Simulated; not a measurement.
# Ti3Nb (P1): convergence with wavefunction cutoff

Aim: find how far wavefunction cutoff must go before the results for Ti3Nb settle, at PBEsol. This setting moves, with any that are tied to it; all else stays.

All numbers are computed with an electronic-structure code; they aren't measurements. Logs are shortened: lines on timing, memory, paths and dates and some standing lists are left out, and cuts for length are marked.

### Step 1. The cell of the first run

The typed cell holds 4 atoms: a = 4.133 Å, b = 4.133 Å, c = 4.133 Å, α = 90.00°, β = 90.00°, γ = 90.00°.

The cell comes from a database or a generator and needn't be the stable form of this composition.

The cell isn't the ideal one: atoms moved at random, drawn with an rms of 0.05 Å.

### Step 2. With wavefunction cutoff 200 eV

The input, input.yaml:

```yaml
crystal:
  lattice:
    - [4.133433, 0.0, 0.0]
    - [0.0, 4.133433, 0.0]
    - [0.0, 0.0, 4.133433]
  atoms:
    - { symbol: Nb, position: [-0.009619, 0.01413, 0.012447] }
    - { symbol: Ti, position: [0.488801, 0.491157, -0.001083] }
    - { symbol: Ti, position: [0.499139, -0.008297, 0.494991] }
    - { symbol: Ti, position: [-0.012563, 0.508831, 0.498862] }
hamiltonian:
  xc: pbesol
  pseudopotentials: { kind: paw }
kpoints:
  mp_grid: { grid: [5, 5, 5] }
scf:
  occupations: { method: gaussian, width: 0.1 }
output:
  forces: true
  stress: true
  eigenvalues: true
basis:
  ecutwfc: "200 eV"
```

Potentials or basis: built-in PAW.

The run is started by

```sh
dft run input.yaml --threads 2 --pin off --max-ram 5632MiB --backend cpu --events-out ev --progress --plain --runs-dir out
```

Output:

```text
Warning: basis.ecutwfc = 200 eV is below the records' recommended 420 eV, and the density's cutoff is lower with it unless basis.ecutrho_ratio is high enough to keep the records' density cutoff: compare with a run at a higher cutoff
Warning: RAYON_NUM_THREADS=2 ignored (pool sized by the plan → 2); use --threads N
Engine: dft, x86_64-unknown-linux-gnu
Pseudopotentials: kind: paw
Pseudopotential: Nb, paw, valence charge 13, recommended cutoff 420 eV (normal), Nb.paw
Pseudopotential: Ti, paw, valence charge 12, recommended cutoff 420 eV (normal), Ti.paw
Functional definition: PBEsol
  exchange = pbesol_x
  correlation = pbesol_c
Crystal: 4 atoms, lattice volume = 70.621 Å³
Basis set: ecut = 200 eV, 461 PW (Γ), exchange–correlation on 40×40×40 points (8 copies of the dense FFT grid, shifted against one another)
Bands: 30, of which v1, the nominal top of the filled ones, is band 25 counted from 1 (24 counted from 0)
Symmetry: 1 space group operations
Space group: P1 (ITA 1), of the structure as read, at distance tolerance 4.1e-5 Å
k-points: 63 of 125 (time reversal used)
Non-local potential: Nb, projectors of the file, l = 0: 3, l = 1: 2, l = 2: 2, l = 3: 1
Non-local potential: Ti, projectors of the file, l = 0: 3, l = 1: 2, l = 2: 3, l = 3: 1
PAW form: soft (Blöchl's): semilocal exchange-correlation on the pseudo side does not see the compensation charge
PAW frozen core: Nb, regenerated for the run's functional, and the local potential with it (the file was generated under x = pbe(κ = 0.804, μ = 0.2195149727645171), c = pbe(β = 0.06672455060314922))
PAW frozen core: Ti, regenerated for the run's functional, and the local potential with it (the file was generated under x = pbe(κ = 0.804, μ = 0.2195149727645171), c = pbe(β = 0.06672455060314922))
PAW one-centre angular grid: Nb, 590 points (default); XC on 64 Gauss nodes
PAW one-centre angular grid: Ti, 590 points (default); XC on 64 Gauss nodes
Initial density: superposition of atomic densities (neutral atoms: chi_scale 0, normalization atom), corrected by the library's trained network
Initial wavefunctions: pseudopotential atomic-orbital guess
Functional: x = pbesol(κ = 0.804, μ = 0.12345679012345678), c = pbesol(β = 0.046)
SCF iter   1: F=—  HF=-11900.068893 eV  |F-HF|=—  |Δ(HF+E_count)|=         —  Δρ=8.88e-2  dr2=3.60e0  ethr=1.77e-3  ⟨swp⟩=4.0  Hψ=7124  notcnv=0
preconditioner: auto → Kerker (q_TF=auto, 2.567 Å⁻¹)  [metal: Δε(μ)=0.013 eV  Ē_g=2.980 eV  σ=0.100 eV  W_gap=0.08  n_scr=18 (ndim 8)  ℏωp=18.2 eV  f_vac=0.000  D(μ)=4.25/eV (n_scr^D=32)]
SCF iter   2: F=—  HF=-11898.418427 eV  |F-HF|=—  |Δ(HF+E_count)|=    1.65e0  Δρ=3.46e-2  dr2=3.89e-1  ethr=1.77e-3  ⟨swp⟩=2.2  Hψ=4280  notcnv=0  defer=17
SCF iter   3: F=—  HF=-11898.225499 eV  |F-HF|=—  |Δ(HF+E_count)|=   1.93e-1  Δρ=8.32e-3  dr2=7.07e-2  ethr=7.93e-4  ⟨swp⟩=3.1  Hψ=3919  notcnv=0  defer=17
SCF iter   4: F=—  HF=-11898.223977 eV  |F-HF|=—  |Δ(HF+E_count)|=   1.52e-3  Δρ=4.86e-3  dr2=3.10e-2  ethr=1.44e-4  ⟨swp⟩=2.0  Hψ=2876  notcnv=0  defer=17
SCF iter   5: F=—  HF=-11898.221375 eV  |F-HF|=—  |Δ(HF+E_count)|=   2.60e-3  Δρ=2.38e-3  dr2=7.06e-3  ethr=6.32e-5  ⟨swp⟩=1.0  Hψ=2050  notcnv=0  defer=17
SCF iter   6: F=—  HF=-11898.220521 eV  |F-HF|=—  |Δ(HF+E_count)|=   8.54e-4  Δρ=5.56e-4  dr2=3.83e-4  ethr=1.44e-5  ⟨swp⟩=2.0  Hψ=2232  notcnv=0  defer=17
SCF iter   7: F=—  HF=-11898.220473 eV  |F-HF|=—  |Δ(HF+E_count)|=   4.86e-5  Δρ=7.30e-5  dr2=6.86e-6  ethr=7.82e-7  ⟨swp⟩=2.0  Hψ=2277  notcnv=0  defer=17
SCF iter   8: F=—  HF=-11898.221066 eV  |F-HF|=—  |Δ(HF+E_count)|=   5.93e-4  Δρ=1.60e-5  dr2=2.24e-7  ethr=1.40e-8  ⟨swp⟩=2.0  Hψ=2444  notcnv=0  defer=17
SCF iter   9: F=-11898.221066 eV  HF=-11898.221066 eV  |F-HF|=6.27e-9  |Δ(HF+E_count)|=   2.67e-8  Δρ=3.41e-6  dr2=1.14e-8  ethr=2.04e-10  ⟨swp⟩=6.7  Hψ=6697  notcnv=0
SCF 1 converged in 9 iterations: F = -11898.221066 eV  dr2 = 1.14e-8
SCF converged after 9 iterations
Free energy (F): -11898.221066 eV
Harris-Foulkes:  -11898.221066 eV  (|F-HF|=6.27e-9)
Internal energy: -11898.200424 eV  (E = F + TS)
E sigma→0 (E₀):  -11898.210745 eV
Entropy (-TS):   -0.020642 eV (-5.161 meV/atom)
Fermi energy:    14.381292 eV
--- Per-component energies (eV) ---
  E_band       = -579.777030
  E_kinetic    = 1237.015109
  E_local      = -3119.046434  (includes V_loc(G=0)·N_el)
  E_nonlocal   = 137.396297
  E_hartree    = 1192.088140
  E_xc         = -469.353723
  E_vxc        = -583.418641  (∫ρ·V_xc dr)
  E_paw        = -6082.510996  (= ΣΔE_a)
  E_vpaw       = -635.909570  (= ΣTr[D̂ρ^β])
  E_aug_tail   = 0.007389  (compensation charges beyond the density's cutoff)
  E_ewald      = -4794.403065
  E_core_change = 0.606862  (= ΣΔE_core)
  E_smearing   = -0.020642  (= −TS)
  E_closure    = -0.000000  (closes the sum)
  Σ components = -11898.221066   (vs F -11898.221066, Δ=0.00e0)
--- Forces (eV/Å), atoms counted from 1 ---
  atom   1  Nb     0.14041825    -0.36818123    -0.45049080
  atom   2  Ti    -0.07018316     0.25731032    -0.10566659
  atom   3  Ti    -0.24444639     0.14616060     0.32263152
  atom   4  Ti     0.17423098    -0.03527835     0.23353275
  max |Σ_I F_I| component: 1.97e-5 eV/Å
--- Stress (GPa, compression-positive) ---
        8.213757       0.197060       0.146857
        0.197060       8.010590      -0.225044
        0.146858      -0.225044       7.860877
  P = ⅓ Tr σ = 8.0284 GPa (80.284 kbar)
--- Band table (eV; the first three rows and the last of 63) ---
  k-point 0: bands = ["-43.9170", "-43.8110", "-43.8091", "-40.7041", "-19.7669", "-19.7564", "-19.7544", "-19.6416", "-19.6337", "-19.6329", "-19.3530", "-19.3502", "-19.3414", "-16.4483", "-16.4458", "-16.4391", "8.0975", "11.0519", "11.0536", "11.7064", "11.8807", "11.8924", "11.8975", "15.0579", "15.0840", "15.1020", "16.8157", "16.8416", "17.3998", "17.5221"]
  k-point 1: bands = ["-43.9086", "-43.8185", "-43.8075", "-40.7046", "-19.6799", "-19.6684", "-19.6172", "-19.5423", "-19.5367", "-19.4990", "-19.4328", "-19.3491", "-19.3368", "-16.4419", "-16.4273", "-16.4240", "8.5437", "11.2429", "11.3685", "11.9606", "12.2083", "12.3142", "12.3380", "14.7314", "15.1191", "15.1514", "16.1889", "16.2180", "16.3487", "16.6774"]
  k-point 2: bands = ["-43.8881", "-43.8392", "-43.8059", "-40.7055", "-19.6154", "-19.6028", "-19.5102", "-19.4882", "-19.4730", "-19.4482", "-19.4323", "-19.4042", "-19.3884", "-16.4371", "-16.4352", "-16.4270", "9.7467", "11.0039", "12.1096", "12.7553", "12.8152", "13.3438", "13.3549", "13.6931", "14.6443", "14.6521", "15.3397", "15.7287", "15.7508", "15.9043"]
  k-point 62: bands = ["-43.8742", "-43.8390", "-43.8209", "-40.7059", "-19.6851", "-19.6599", "-19.6232", "-19.5967", "-19.5379", "-19.4673", "-19.4441", "-19.3652", "-19.3491", "-16.4700", "-16.4406", "-16.4207", "10.3568", "11.5058", "12.3417", "12.7909", "12.8913", "13.2700", "13.5337", "13.7714", "14.2524", "14.5159", "14.6075", "15.0803", "15.4785", "16.0303"]
```

It took 1.2 s on 2 threads of AMD EPYC 9R45 (Zen 5), shared host; peak memory 0.41 GiB.

Results:

```
Free energy            : -11898.2211 eV
Pressure               : 8.0 GPa
Largest force          : 0.599 eV/Å
Band gap on the k mesh : none (metal or under the smearing width)
```

### Step 3. With wavefunction cutoff 250 eV

Changes to input.yaml since step 2:

```diff
@@ -22,2 +22,2 @@
 basis:
-  ecutwfc: "200 eV"
+  ecutwfc: "250 eV"
```

Potentials or basis: built-in PAW.

The run is started by

```sh
dft run input.yaml --threads 2 --pin off --max-ram 5632MiB --backend cpu --events-out ev --progress --plain --runs-dir out
```

It took 1.9 s on 2 threads of AMD EPYC 9R45 (Zen 5), shared host; peak memory 0.43 GiB.

What came out:

| Quantity | Value |
| --- | --- |
| Free energy | -11913.2821 eV |
| Pressure | -7.4 GPa |
| Largest force | 0.563 eV/Å |
| Band gap on the k mesh | none (metal or under the smearing width) |

### Step 4. With wavefunction cutoff 300 eV

Changes to input.yaml since step 3:

```diff
@@ -22,2 +22,2 @@
 basis:
-  ecutwfc: "250 eV"
+  ecutwfc: "300 eV"
```

The run is started by

```sh
dft run input.yaml --threads 2 --pin off --max-ram 5632MiB --backend cpu --events-out ev --progress --plain --runs-dir out
```

It took 2.1 s on 2 threads of AMD EPYC 9R45 (Zen 5), shared host; peak memory 0.44 GiB.

Results:

| Quantity | Value |
| --- | --- |
| Free energy | -11916.2583 eV |
| Pressure | -5.3 GPa |
| Largest force | 0.545 eV/Å |
| Band gap on the k mesh | none (metal or under the smearing width) |

### Step 5. With wavefunction cutoff 350 eV

Changes to input.yaml since step 4:

```diff
@@ -22,2 +22,2 @@
 basis:
-  ecutwfc: "300 eV"
+  ecutwfc: "350 eV"
```

The run is started by

```sh
dft run input.yaml --threads 2 --pin off --max-ram 5632MiB --backend cpu --events-out ev --progress --plain --runs-dir out
```

It took 2.1 s on 2 threads of AMD EPYC 9R45 (Zen 5), shared host; peak memory 0.42 GiB.

Results:

```
Free energy            : -11916.6798 eV
Pressure               : -4.8 GPa
Largest force          : 0.561 eV/Å
Band gap on the k mesh : none (metal or under the smearing width)
```

### Step 6. With wavefunction cutoff 400 eV

Changes to input.yaml since step 5:

```diff
@@ -22,2 +22,2 @@
 basis:
-  ecutwfc: "350 eV"
+  ecutwfc: "400 eV"
```

Potentials or basis: built-in PAW.

The run is started by

```sh
dft run input.yaml --threads 2 --pin off --max-ram 5632MiB --backend cpu --events-out ev --progress --plain --runs-dir out
```

Wall time 3.1 s (2 threads of AMD EPYC 9R45 (Zen 5), shared host); peak memory 0.43 GiB.

Results (log left out):

```yaml
Free_energy: -11916.7113 eV
Pressure: -4.8 GPa
Largest_force: 0.563 eV/Å
Band_gap_on_the_k_mesh: none (metal or under the smearing width)
```

### Step 7. With wavefunction cutoff 450 eV

Changes to input.yaml since step 6:

```diff
@@ -22,2 +22,2 @@
 basis:
-  ecutwfc: "400 eV"
+  ecutwfc: "450 eV"
```

The run is started by

```sh
dft run input.yaml --threads 2 --pin off --max-ram 5632MiB --backend cpu --events-out ev --progress --plain --runs-dir out
```

It took 3.3 s on 2 threads of AMD EPYC 9R45 (Zen 5), shared host; peak memory 0.45 GiB.

Results (log left out):

```
Free energy            : -11916.7125 eV
Pressure               : -4.8 GPa
Largest force          : 0.563 eV/Å
Band gap on the k mesh : none (metal or under the smearing width)
```

### Step 8. With wavefunction cutoff 500 eV

Changes to input.yaml since step 7:

```diff
@@ -22,2 +22,2 @@
 basis:
-  ecutwfc: "450 eV"
+  ecutwfc: "500 eV"
```

The run is started by

```sh
dft run input.yaml --threads 2 --pin off --max-ram 5632MiB --backend cpu --events-out ev --progress --plain --runs-dir out
```

Run time: 3.7 s. Hardware: 2 threads of AMD EPYC 9R45 (Zen 5), shared host; peak memory 0.47 GiB.

It converged, with:

```
Free energy            : -11916.7138 eV
Pressure               : -4.8 GPa
Largest force          : 0.563 eV/Å
Band gap on the k mesh : none (metal or under the smearing width)
```

### Step 9. With wavefunction cutoff 600 eV

Changes to input.yaml since step 8:

```diff
@@ -22,2 +22,2 @@
 basis:
-  ecutwfc: "500 eV"
+  ecutwfc: "600 eV"
```

Potentials or basis: built-in PAW.

The run is started by

```sh
dft run input.yaml --threads 2 --pin off --max-ram 5632MiB --backend cpu --events-out ev --progress --plain --runs-dir out
```

Wall time 4.1 s (2 threads of AMD EPYC 9R45 (Zen 5), shared host); peak memory 0.52 GiB.

Results (log left out):

```
Free energy            : -11916.7150 eV
Pressure               : -4.8 GPa
Largest force          : 0.563 eV/Å
Band gap on the k mesh : none (metal or under the smearing width)
```

### Step 10. With wavefunction cutoff 800 eV

Changes to input.yaml since step 9:

```diff
@@ -22,2 +22,2 @@
 basis:
-  ecutwfc: "600 eV"
+  ecutwfc: "800 eV"
```

The run is started by

```sh
dft run input.yaml --threads 2 --pin off --max-ram 5632MiB --backend cpu --events-out ev --progress --plain --runs-dir out
```

Run time: 4.4 s. Hardware: 2 threads of AMD EPYC 9R45 (Zen 5), shared host; peak memory 0.61 GiB.

Results (log left out):

| Property | Result |
| --- | --- |
| Free energy | -11916.7161 eV |
| Pressure | -4.8 GPa |
| Largest force | 0.563 eV/Å |
| Band gap on the k mesh | none (metal or under the smearing width) |

### Step 11. Summary

| wavefunction cutoff | energy less the tightest run, at zero smearing (meV/atom) | pressure (GPa) | largest force (eV/Å) | SCF cycles | CPU time (s) | peak memory (GiB) |
| --- | --- | --- | --- | --- | --- | --- |
| 200 eV | 4622.12 | 8.03 | 0.599 | 9 | 2.2 | 0.41 |
| 250 eV | 859.04 | -7.43 | 0.563 | 7 | 3.3 | 0.43 |
| 300 eV | 114.50 | -5.26 | 0.545 | 6 | 3.8 | 0.44 |
| 350 eV | 9.10 | -4.76 | 0.561 | 6 | 3.7 | 0.42 |
| 400 eV | 1.21 | -4.81 | 0.563 | 6 | 5.3 | 0.43 |
| 450 eV | 0.90 | -4.81 | 0.563 | 6 | 5.6 | 0.45 |
| 500 eV | 0.58 | -4.81 | 0.563 | 6 | 6.5 | 0.47 |
| 600 eV | 0.29 | -4.81 | 0.563 | 6 | 7.6 | 0.52 |
| 800 eV | 0.00 | -4.82 | 0.563 | 6 | 8.7 | 0.61 |

Against the tightest run, the energy stays within 1 meV/atom from 450 eV on; the pressure stays within 0.1 GPa from 350 eV on; the largest force stays within 0.005 eV/Å from 350 eV on. The tightest run that finished is the yardstick and may itself not be fully converged.

Caveats: the PAW data sets come from PBE, with cores solved anew for the run's functional, which leaves a small shift of forces and pressure.
